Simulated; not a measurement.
What moves the field gradients of Ca₃V₂O₈?

Cell of run 1: a Materials Project structure (computed, not necessarily an observed phase).

Space group C2/m (No. 12); a = 9.5894, b = 5.5216, c = 7.0414 Å, β = 116.47°.

| site | Wyckoff | site symmetry | x | y | z |
| --- | --- | --- | --- | --- | --- |
| Ca1 | 4i | m | 0.8063 | 0.0000 | 0.4109 |
| Ca3 | 2a | 2/m | 0.0000 | 0.0000 | 0.0000 |
| V | 4i | m | 0.5968 | 0.0000 | 0.7880 |
| O6 | 8j | 1 | 0.4834 | 0.2556 | 0.6978 |
| O7 | 4i | m | 0.6843 | 0.0000 | 0.0564 |
| O8 | 4i | m | 0.2635 | 0.0000 | 0.3028 |

One atom of each set is listed; the run and its k-mesh use a cell of 13 atoms with edges of 5.53, 5.53, 7.04 Å.

All runs are DFT with the program (plane waves and PAW, scalar-relativistic unless spin–orbit coupling is named, Γ-centred meshes, Fermi–Dirac smearing where given) in this cell.

Run 1: PBE, atoms as given; 420 eV, 5×5×4 k-points, smearing 0.02 eV.
Run 2: r2SCAN, atoms as given; 500 eV, 5×5×4 k-points, smearing 0.02 eV.
Run 3: PBE, atoms as given; 300 eV, 5×5×4 k-points, smearing 0.02 eV; this cutoff lies below the one recommended for these PAW files.

```
run  Ca1 V_zz (η)   O6 V_zz (η)  O7 V_zz (η)   O8 V_zz (η)
  1  -6.15 (0.02)  -1.74 (0.40)  1.00 (0.05)  -1.73 (0.42)
  2  -6.34 (0.02)  -1.90 (0.53)  1.16 (0.05)  -1.88 (0.55)
  3             ?             ?            ?             ?
```

V_zz in 10²¹ V/m²; 4 of the 6 sets of like atoms are followed.

(1) Estimate the row of run 3.

Results:

(1) Ca1: -6.07 (0.02); O6: -1.66 (0.36); O7: 0.97 (0.04); O8: -1.65 (0.38). It lies nearest to run 1, from whose tensors on these sites it differs by 0.09 at most (largest principal value of the difference, on O8). Taken one at a time, the functional (r2SCAN with its higher cutoff) moves the tensors on these sites by up to 0.26 (largest principal value of the change, on O6), the cutoff by 0.09 (O8).

In run 2 the atoms aren't at the calculated equilibrium (largest force 0.38 eV/Å).

Timing: 3 timed runs behind this (inputs of 13 atoms) took 22 to 82 s of wall time each, on one thread of Arm Neoverse V1. Launch command: `dft run input.yaml --threads 1 --pin off --max-ram 2560MiB --backend cpu --events-out ev --progress --plain --runs-dir out`. The hosts were shared with other jobs. The program was a development build.
